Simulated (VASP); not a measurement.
A run of VASP 6.6.1:

The input INCAR:

```
ALGO = Fast
EDIFF = 1E-6
ENCUT = 520
GGA = PE
ISIF = 2
ISMEAR = 0
LASPH = True
LCHARG = False
LREAL = False
LWAVE = False
NBANDS = 14
NELM = 100
PREC = Accurate
SIGMA = 0.15
```

The input KPOINTS:

```
k-points
0
Gamma
  18 18 18
```

POSCAR

```
TaC
1.0
    0.0000000000      2.2270000000      2.2270000000
    2.2270000000      0.0000000000      2.2270000000
    2.2270000000      2.2270000000      0.0000000000
Ta C
1 1
Direct
    0.0336775932     -0.0336775932     -0.0336775932
    0.5000000000      0.5000000000      0.5000000000
```

Potentials or basis: VASP PAW PBE potentials, release 64 (Ta_pv, C).

Command:

```console
$ cat potpaw_PBE.64/Ta_pv/POTCAR potpaw_PBE.64/C/POTCAR > POTCAR
$ mpirun -np 1 vasp_std > vasp.out
```

Hardware: 1 thread of Intel(R) Xeon(R) 6975P-C (Granite Rapids), on a shared host.

Q: Estimate the wall time of this run.

A: Run time: 40 s on 1 thread of Intel(R) Xeon(R) 6975P-C (Granite Rapids) (shared host), peak memory 0.26 GiB. Counts: scf iterations 13, k points 480.
